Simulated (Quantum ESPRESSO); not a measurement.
The system is CaCl2.

```
Ca Cl
1.0
     6.40524    0.00000    0.00000
     0.00000    6.40524    0.00000
     0.00000    0.00000    4.18433
Ca Cl
2 4
Direct
  0.00000 0.00000 0.00000
  0.50000 0.50000 0.50000
  0.19680 0.80320 0.50000
  0.30320 0.30320 0.00000
  0.80320 0.19680 0.50000
  0.69680 0.69680 0.00000
```

The cell comes from a database or a generator and needn't be the stable form of this composition.

Base run:

| Quantity | Value |
| --- | --- |
| Program | Quantum ESPRESSO 7.5 |
| Functional | PBEsol |
| Potentials or basis | GBRV 1.5 PBEsol |
| Cutoff | 612 eV |
| Density cutoff | 4898 eV |
| k mesh | 4 × 4 × 7 |
| Occupations | fermi-dirac, width 0.05 eV |
| Spin | no spin polarisation |

Its results: band gap on the k mesh 5.24 eV, direct; pressure -1.1 GPa; largest force 0.054 eV/Å.

The run is repeated on the same cell with these changes: functional from PBEsol to LDA; potentials or basis from GBRV 1.5 PBEsol to GBRV 1.5 LDA. What comes out?

Band gap on the k mesh 5.05 eV, direct; pressure -2.9 GPa; largest force 0.081 eV/Å.

Caveats: some levels on the path didn't converge.

Wall times with 6 atoms in the input: LDA band structure, 2.8 min; PBEsol band structure, 3.1 min. They ran on 2 MPI ranks of AMD EPYC 7R43 (Zen 3). Each time covers all that its run computed. The hosts were shared, so the times are rough.
